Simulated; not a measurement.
**Sb: the effect of functional**

Crystal: Sb.

```
Sb
1.0
    -1.55523    1.55523    2.67529
     1.55523   -1.55523    2.67529
     1.55523    1.55523   -2.67529
Sb
1
Direct
  0.00000 0.00000 0.00000
```

This isn't the form of Sb at room conditions, which is rhombohedral.

The cell isn't the ideal one: volume scaled by 0.96.

Alike in all runs:

* Program: an electronic-structure code
* Task: single point
* Potentials or basis: all-electron LAPW, scalar-relativistic
* Basis error allowed: 0.001 eV/atom
* k mesh: 12 × 12 × 12
* Occupations: fermi-dirac, width 0.05 eV
* Spin: no spin polarisation

```csv
functional,cutoff,pressure (GPa)
LDA,193 eV (chosen from the basis error),0.3
PBEsol,192 eV (chosen from the basis error),?
r2SCAN,192 eV (chosen from the basis error),4.2
```

Problem. What does the run with functional PBEsol give?

Solution. Pressure 1.5 GPa.

Time and hardware: 3 timed runs behind this took 9.6 to 15 s of wall time each, on one thread of Intel Xeon Platinum 8488C (Sapphire Rapids). The hosts were shared, so the times are rough. The program was a development build.
